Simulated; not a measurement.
A plane-wave DFT run (scalar-relativistic PAW potentials unless the input names others): input and command.

```yaml
crystal:
  lattice:
    - [4.9659326877, 0.0, 0.0]
    - [-2.4829663438, 4.300623861, 0.0]
    - [0.0, 0.0, 8.8486795657]
  atoms:
    - { symbol: Na, position: [0.0, 0.0, 0.25] }
    - { symbol: Na, position: [0.0, 0.0, 0.75] }
    - { symbol: Na, position: [0.3333333333, 0.6666666667, 0.5795429365] }
    - { symbol: Na, position: [0.6666666667, 0.3333333333, 0.0795429365] }
    - { symbol: Na, position: [0.3333333333, 0.6666666667, 0.9204570635] }
    - { symbol: Na, position: [0.6666666667, 0.3333333333, 0.4204570635] }
    - { symbol: P, position: [0.3333333333, 0.6666666667, 0.25] }
    - { symbol: P, position: [0.6666666667, 0.3333333333, 0.75] }
basis:
  ecutwfc: 420
kpoints:
  mp_grid: { grid: [12, 11, 5] }
hamiltonian:
  xc: pbe
scf:
  occupations: { method: gaussian, width: 0.02 }
  max_iter: 50
output:
  forces: true
  eigenvalues: true
  stress: true
```

```bash
dft run input.yaml --threads 4 --pin off --max-ram 9216MiB --backend cpu --events-out ev --progress --plain --runs-dir out
```

Abridged log:
```
Warning: crystal.symmetry: narrowed to the stabiliser of the k-point mesh — unitary ops 24 → 4; excluded 20 operations that carry a point of the 12×11×5 mesh (shift [0, 0, 0]) off the mesh (the run samples exactly the mesh kpoints.mp_grid names, as under crystal.symmetry.detect: false, and its converged state has the mesh's symmetry, not the crystal's; ε∞, the Born charges and the force constants of a linear response (`dielectric:` by the response, `phonons.method: dfpt`) are averaged over those of the crystal's operations that the state keeps within a tolerance, where `mesh_tensors`, `unavera ...
Basis set: ecut = 420 eV, 3707 PW (Γ), exchange–correlation on 72×72×120 points (8 copies of the dense FFT grid, shifted against one another)
Bands: 40, of which v1, the nominal top of the filled ones, is band 32 counted from 1 (31 counted from 0)
Symmetry: 4 space group operations
k-points: 201 of 660
SCF iter   1: F=—  HF=-10432.703937 eV  |F-HF|=—  |Δ(HF+E_count)|=         —  Δρ=9.69e-4  dr2=3.48e-3  ethr=1.77e-3  ⟨swp⟩=7.7  Hψ=34804  notcnv=0  defer=6
SCF iter   2: F=—  HF=-10432.700055 eV  |F-HF|=—  |Δ(HF+E_count)|=   3.88e-3  Δρ=5.84e-4  dr2=1.40e-3  ethr=5.43e-6  ⟨swp⟩=2.5  Hψ=17522  notcnv=0  defer=421
SCF iter   3: F=—  HF=-10432.699934 eV  |F-HF|=—  |Δ(HF+E_count)|=   1.21e-4  Δρ=3.76e-4  dr2=1.45e-4  ethr=2.19e-6  ⟨swp⟩=2.0  Hψ=13331  notcnv=0  defer=228
automatic band count: iteration 3 solves 39 bands in place of 40: the levels show a gap, and the empty bands left out lie too high to hold charge; the band table lists the bands solved (type scf.n_extra_bands for more)
SCF iter   4: F=—  HF=-10432.699853 eV  |F-HF|=—  |Δ(HF+E_count)|=   8.15e-5  Δρ=1.31e-4  dr2=2.79e-5  ethr=2.27e-7  ⟨swp⟩=2.0  Hψ=13234  notcnv=0  defer=228
SCF iter   5: F=—  HF=-10432.699909 eV  |F-HF|=—  |Δ(HF+E_count)|=   5.62e-5  Δρ=8.51e-5  dr2=5.68e-6  ethr=4.36e-8  ⟨swp⟩=2.0  Hψ=13967  notcnv=0  defer=228
SCF iter   6: F=—  HF=-10432.699904 eV  |F-HF|=—  |Δ(HF+E_count)|=   4.48e-6  Δρ=2.13e-5  dr2=5.81e-7  ethr=8.88e-9  ⟨swp⟩=2.0  Hψ=13945  notcnv=0  defer=228
SCF iter   7: F=-10432.699904 eV  HF=-10432.699904 eV  |F-HF|=6.03e-8  |Δ(HF+E_count)|=   2.41e-7  Δρ=8.26e-6  dr2=6.73e-8  ethr=1.56e-10  ⟨swp⟩=7.4  Hψ=41938  notcnv=0
SCF 1 converged in 7 iterations: F = -10432.699904 eV  dr2 = 6.73e-8
SCF converged after 7 iterations
Free energy (F): -10432.699904 eV
Harris-Foulkes:  -10432.699904 eV  (|F-HF|=6.03e-8)
Internal energy: -10432.699904 eV  (E = F + TS)
E sigma→0 (E₀):  -10432.699904 eV
Fermi energy:    3.381646 eV
--- Forces (eV/Å), atoms counted from 1 ---
  atom   1  Na     0.00000446     0.00000398     0.00000000
  atom   2  Na    -0.00000446    -0.00000398     0.00000000
  atom   3  Na     0.00000156     0.00000173    -0.00403024
  atom   4  Na    -0.00000156    -0.00000173    -0.00403024
  atom   5  Na     0.00000156     0.00000173     0.00403024
  atom   6  Na    -0.00000156    -0.00000173     0.00403024
  atom   7  P     -0.00000226    -0.00000226     0.00000000
  atom   8  P      0.00000226     0.00000226     0.00000000
--- Stress (GPa, compression-positive) ---
        0.042088      -0.000037       0.000000
       -0.000037       0.042159       0.000000
        0.000000       0.000000       0.005603
  P = ⅓ Tr σ = 0.0300 GPa (0.300 kbar)
```

One setting here is unusual or wrong in general: a mesh that breaks the symmetry (kpoints.mp_grid.grid: [12, 12, 4] → [12, 11, 5]). For this cell it did little harm to the result: the run converged in 7 SCF iterations with an energy at zero smearing 0.01 meV/atom below the reference's, pressure 0.03 GPa, largest force 0.004 eV/Å, gap on the mesh 0.42 eV. The program drops the symmetry operations that the mesh breaks, which leaves more k-points to solve, 201 here. A reference run on usual settings, whose relaxation ended at this geometry, converged, and the end of its own relaxation has pressure 0.03 GPa, largest force 0.004 eV/Å, gap on the mesh 0.42 eV.

Time: 16 s on 4 threads of Arm Neoverse V2 (shared host), peak memory 1.2 GiB.